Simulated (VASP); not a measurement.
# TiSe (P4/nmm) in VASP: notebook

The runs below take TiSe through equation of state, with PBE, PBEsol.

All numbers are computed with VASP 6.6.1; they aren't measurements. Logs are shortened: lines on timing, memory, paths and dates and some standing lists are left out, and cuts for length are marked.

## 1. Starting point

The structure is tetragonal, space group P4/nmm (No. 129). The conventional cell has a = 4.178 Å, b = 4.178 Å, c = 5.984 Å, α = 90.00°, β = 90.00°, γ = 90.00°. Around Se (site symmetry 4mm) lie 4 Ti at 2.53 Å. Around Ti (site symmetry -4m2) lie 4 Se at 2.53 Å.

The cell comes from a database or a generator and needn't be the stable form of this composition.

## 2. Equation of state, PBE, 24.55 Å³/atom (volume scaled by 0.94)

File INCAR:

```
SYSTEM = TiSe
  ALGO = Normal
  EDIFF = 1E-7
  ENCUT = 520
  GGA = PE
  ISIF = 2
  ISMEAR = -1
  LASPH = .TRUE.
  LCHARG = .FALSE.
  LREAL = .FALSE.
  LWAVE = .FALSE.
  NBANDS = 26
  NELM = 80
  PREC = Accurate
  SIGMA = 0.05
```

File KPOINTS:

```
k-points
0
G
  7 7 5
  0 0 0
```

File POSCAR:

```
TiSe
1.0
    4.0930604745      0.0000000000      0.0000000000
    0.0000000000      4.0930604745      0.0000000000
    0.0000000000      0.0000000000      5.8622576395
Se Ti
2 2
Direct
    0.0000000000      0.5000000000      0.7605560000
    0.5000000000      0.0000000000      0.2394440000
    0.0000000000      0.0000000000      0.0000000000
    0.5000000000      0.5000000000      0.0000000000
```

Potentials or basis: VASP PAW PBE potentials, release 64 (Se, Ti_sv).

Run with:

```sh
cat potpaw_PBE.64/Se/POTCAR potpaw_PBE.64/Ti_sv/POTCAR > POTCAR
mpirun -np 1 vasp_std > vasp.out
```

OUTCAR:

```text
SYSTEM = TiSe
   EDIFF = 1E-7
   ENCUT = 520
   GGA = PE
   ISIF = 2
   ISMEAR = -1
   LASPH = .TRUE.
   LREAL = .FALSE.
   NELM = 80
   PREC = Accurate

 Found     30 irreducible k-points:

 Following reciprocal coordinates:
            Coordinates               Weight
  0.000000  0.000000  0.000000      1.000000
  0.142857  0.000000  0.000000      4.000000
  0.285714  0.000000  0.000000      4.000000
  0.428571  0.000000  0.000000      4.000000
  0.142857  0.142857  0.000000      4.000000
  0.285714  0.142857  0.000000      8.000000
   k-points           NKPTS =     30   k-points in BZ     NKDIM =     30   number of bands    NBANDS=     26
   number of dos      NEDOS =    301   number of ions     NIONS =      4
   total plane-waves  NPLWV =  43200
   dimension x,y,z NGX =    30 NGY =   30 NGZ =   48
   dimension x,y,z NGXF=    60 NGYF=   60 NGZF=   96
   ions per type =               2   2
   NGX,Y,Z   is equivalent  to a cutoff of  12.18, 12.18, 13.61 a.u.
   NGXF,Y,Z  is equivalent  to a cutoff of  24.37, 24.37, 27.22 a.u.
 SYSTEM =  TiSe
   PREC   = accura    normal or accurate (medium, high low for compatibility)
   ISTART =      0    job   : 0-new  1-cont  2-samecut
   ICHARG =      2    charge: 1-file 2-atom 10-const
   ISPIN  =      1    spin polarized calculation?
   LNONCOLLINEAR =      F non collinear calculations
   LSORBIT =      F    spin-orbit coupling
   LASPH  =      T    aspherical Exc in radial PAW
   ENCUT  =  520.0 eV  38.22 Ry    6.18 a.u.   7.61  7.61 10.90*2*pi/ulx,y,z
   NELM   =     80;   NELMIN=  2; NELMDL= -5     # of ELM steps
   EDIFF  = 0.1E-06   stopping-criterion for ELM
   LREAL  =      F    real-space projection
   EDIFFG = 0.1E-05   stopping-criterion for IOM
   NSW    =      0    number of steps for IOM
   IBRION =     -1    ionic relax: 0-MD 1-quasi-New 2-CG
   NFREE  =      0    steps in history (QN), initial steepest desc. (CG)
   ISIF   =      2    stress and relaxation
   ISYM   =      2    0-nonsym 1-usesym 2-fastsym
   POTIM  = 0.5000    time-step for ionic-motion
   TEBEG  =    0.0;   TEEND  =   0.0 temperature during run
   PSTRESS=    0.0 pullay stress
   NELECT =      36.0000    total number of electrons
   NUPDOWN=      -1.0000    fix difference up-down
   EMIN   =  10.00;   EMAX   =-10.00  energy-range for DOS
   EFERMI =   0.00;   METHOD = LEGACY
   ISMEAR =    -1;   SIGMA  =   0.05  broadening in eV -4-tet -1-fermi 0-gaus
   EFERMI_NEDOS =   21; number of points for ismear=-14 and -15
   IALGO  =     38    algorithm
   IMIX   =      4    mixing-type and parameters
     AMIX     =   0.40;   BMIX     =  1.00
     AMIX_MAG =   1.60;   BMIX_MAG =  1.00
  volume/ion in A,a.u.               =      24.55       165.69
  Fermi-wavevector in a.u.,A,eV,Ry     =   1.171625  2.214050 18.676784  1.372705
  Thomas-Fermi vector in A             =   2.308066
   LORBIT       =      0    0 simple, 1 ext, 2 COOP (PROOUT), +10 PAW based schemes
   GGA     = PE    functional components
   LHFCALC =     F    Hartree Fock is set to
   AEXX    =    0.0000 exact exchange contribution
   IVDW    =     0    specifies the selected vdW correction
   LEPSILON=     F    determine dielectric tensor
   LRPA    =     F    only Hartree local field effects (RPA)
 non-spin polarized calculation
  energy-cutoff  :      520.00
  volume of cell :       98.21
 maximum number of plane-waves:      2685
   NGX = 15   NGY = 15   NGZ = 21

 number of electron      36.0000016 magnetization

 Free energy of the ion-electron system (eV)
  ---------------------------------------------------
  ext. energy  EPLUGINS =         0.00000000
  ---------------------------------------------------
  free energy    TOTEN  =       -25.94394183 eV

  energy without entropy =      -25.91437749  energy(sigma->0) =      -25.92915966

 E-fermi :   4.5842     XC(G=0):  -9.1345

 val. band max:        4.5161204921   @ k =   0.4286   0.2857   0.2000
 cond. band min:       4.5861531778   @ k =   0.4286   0.2857   0.4000
 fundamental gap:      0.0700326857
 Fermi energy:         4.5841627641

 k-point     1 :       0.0000    0.0000    0.0000
  band No.  band energies     occupation
      1     -52.4985      2.00000
      2     -52.4073      2.00000
      3     -28.9982      2.00000
      4     -28.8892      2.00000
      5     -28.8570      2.00000
      6     -28.8570      2.00000
[... 18 lines left out ...]
     25       7.9582      0.00000
     26       7.9659      0.00000

 k-point     2 :       0.1429    0.0000    0.0000
  band No.  band energies     occupation
      1     -52.4939      2.00000
      2     -52.4117      2.00000
      3     -28.9926      2.00000
      4     -28.8942      2.00000
      5     -28.8435      2.00000
      6     -28.8401      2.00000
[... 18 lines left out ...]
     25       7.8028      0.00000
     26       7.9161      0.00000

 k-point     3 :       0.2857    0.0000    0.0000
  band No.  band energies     occupation
      1     -52.4810      2.00000
      2     -52.4242      2.00000
      3     -28.9768      2.00000
      4     -28.9083      2.00000
      5     -28.8040      2.00000
      6     -28.7926      2.00000
[... 18 lines left out ...]
     25       7.4633      0.00000
     26       7.7286      0.00000

 k-point     4 :       0.4286    0.0000    0.0000
  band No.  band energies     occupation
      1     -52.4626      2.00000
      2     -52.4423      2.00000
      3     -28.9540      2.00000
      4     -28.9295      2.00000
      5     -28.7419      2.00000
      6     -28.7235      2.00000
[... 18 lines left out ...]
     25       7.3834      0.00000
     26       7.5179      0.00000

 k-point     5 :       0.1429    0.1429    0.0000
  band No.  band energies     occupation
      1     -52.4897      2.00000
      2     -52.4157      2.00000
      3     -28.9876      2.00000
      4     -28.8985      2.00000
      5     -28.8706      2.00000
      6     -28.7856      2.00000
[... 18 lines left out ...]
     25       7.7318      0.00000
     26       7.8493      0.00000

 k-point     6 :       0.2857    0.1429    0.0000
  band No.  band energies     occupation
      1     -52.4781      2.00000
      2     -52.4269      2.00000
      3     -28.9733      2.00000
      4     -28.9111      2.00000
      5     -28.8661      2.00000
      6     -28.7118      2.00000
[... 18 lines left out ...]
     25       7.4828      0.00000
     26       7.5961      0.00000

 [... further k-points ...]

------------------------ aborting loop because EDIFF is reached ----------------------------------------

  FORCE on cell =-STRESS in cart. coord.  units (eV):
  Direction    XX          YY          ZZ          XY          YZ          ZX
  --------------------------------------------------------------------------------------
  -------------------------------------------------------------------------------------
  Total        3.2063871      3.2063871      2.3253405      0.0000000      0.0000000     -0.0000000
  in kB       52.3076631     52.3076631     37.9346351      0.0000000      0.0000000     -0.0000000
  external PRESSURE =      47.5166538 kB  Pullay stress =       0.0000000 kB

 VOLUME and BASIS-vectors are now :
 -----------------------------------------------------------------------------
  energy-cutoff  :      520.00
  volume of cell :       98.21
      direct lattice vectors                 reciprocal lattice vectors
     4.093060474  0.000000000  0.000000000     0.244315960  0.000000000  0.000000000
     0.000000000  4.093060474  0.000000000     0.000000000  0.244315960  0.000000000
     0.000000000  0.000000000  5.862257640     0.000000000  0.000000000  0.170582745

 POSITION                                       TOTAL-FORCE (eV/Angst)
 -----------------------------------------------------------------------------------
      0.00000      2.04653      4.45858        -0.000000      0.000000     -0.788473
      2.04653      0.00000      1.40368         0.000000      0.000000      0.788473
      0.00000      0.00000      0.00000         0.000000      0.000000      0.000000
      2.04653      2.04653      0.00000        -0.000000     -0.000000      0.000000
 -----------------------------------------------------------------------------------
    total drift:                                0.000000      0.000000      0.000000

  FREE ENERGIE OF THE ION-ELECTRON SYSTEM (eV)
  ---------------------------------------------------
  free  energy   TOTEN  =       -25.9439418335 eV

  energy  without entropy=      -25.9143774923  energy(sigma->0) =      -25.92915966
```

Run time: 2.4 min. Hardware: 1 thread of Intel Xeon Platinum 8375C at 2.90GHz (Ice Lake), shared host; peak memory 0.23 GiB.

What came out:

```
Free energy            : -25.9439 eV
Pressure               : 4.8 GPa
Largest force          : 0.788 eV/Å
Band gap on the k mesh : none (metal or under the smearing width)
```

Caveat: this functional lacks dispersion, which binds the layers, so the pressure and a relaxed spacing across them are unreliable.

## 3. Equation of state, PBE, 25.08 Å³/atom (volume scaled by 0.96)

File INCAR:

```
SYSTEM = TiSe
PREC = Accurate
ENCUT = 520
EDIFF = 1E-7
ISMEAR = -1
SIGMA = 0.05
LREAL = .False.
LASPH = .True.
NELM = 80
ALGO = Normal
ISIF = 2
LWAVE = .False.
LCHARG = .False.
GGA = PE
NBANDS = 26
```

File KPOINTS:

```
regular mesh
0
Gamma
  7 7 5
  0 0 0
```

File POSCAR:

```
TiSe
1.0
    4.1218857937      0.0000000000      0.0000000000
    0.0000000000      4.1218857937      0.0000000000
    0.0000000000      0.0000000000      5.9035425042
Se Ti
2 2
Direct
    0.0000000000      0.5000000000      0.7605560000
    0.5000000000      0.0000000000      0.2394440000
    0.0000000000      0.0000000000      0.0000000000
    0.5000000000      0.5000000000      0.0000000000
```

Potentials or basis: VASP PAW PBE potentials, release 64 (Se, Ti_sv).

Run with:

```sh
cat potpaw_PBE.64/Se/POTCAR potpaw_PBE.64/Ti_sv/POTCAR > POTCAR
mpirun -np 1 vasp_std > vasp.out
```

Run time: 1.9 min. Hardware: 1 thread of Intel Xeon Platinum 8375C at 2.90GHz (Ice Lake), shared host; peak memory 0.24 GiB.

Results (log left out):

| Property | Result |
| --- | --- |
| Free energy | -25.9945 eV |
| Pressure | 3.0 GPa |
| Largest force | 0.511 eV/Å |
| Band gap on the k mesh | none (metal or under the smearing width) |

Caveat: this functional lacks dispersion, which binds the layers, so the pressure and a relaxed spacing across them are unreliable.

## 4. Equation of state, PBE, 25.60 Å³/atom (volume scaled by 0.98)

File INCAR:

```
PREC = Accurate ; ENCUT = 520
EDIFF = 1E-7 ; ISMEAR = -1
SIGMA = 0.05 ; LREAL = F
LASPH = T ; NELM = 80
ALGO = Normal ; ISIF = 2
LWAVE = F ; LCHARG = F
GGA = PE ; NBANDS = 26
```

File KPOINTS:

```
Automatic mesh
0
Gamma
  7 7 5
```

File POSCAR:

```
TiSe
1.0
    4.1503134906      0.0000000000      0.0000000000
    0.0000000000      4.1503134906      0.0000000000
    0.0000000000      0.0000000000      5.9442578770
Se Ti
2 2
Direct
    0.0000000000      0.5000000000      0.7605560000
    0.5000000000      0.0000000000      0.2394440000
    0.0000000000      0.0000000000      0.0000000000
    0.5000000000      0.5000000000      0.0000000000
```

Run with:

```sh
cat potpaw_PBE.64/Se/POTCAR potpaw_PBE.64/Ti_sv/POTCAR > POTCAR
mpirun -np 1 vasp_std > vasp.out
```

It took 2.4 min on 1 thread of Intel Xeon Platinum 8375C at 2.90GHz (Ice Lake), shared host; peak memory 0.25 GiB.

It converged, with:

```yaml
Free_energy: -26.0231 eV
Pressure: 1.4 GPa
Largest_force: 0.255 eV/Å
Band_gap_on_the_k_mesh: none (metal or under the smearing width)
```

Caveat: this functional lacks dispersion, which binds the layers, so the pressure and a relaxed spacing across them are unreliable.

(Continued in part 2 of 2.)
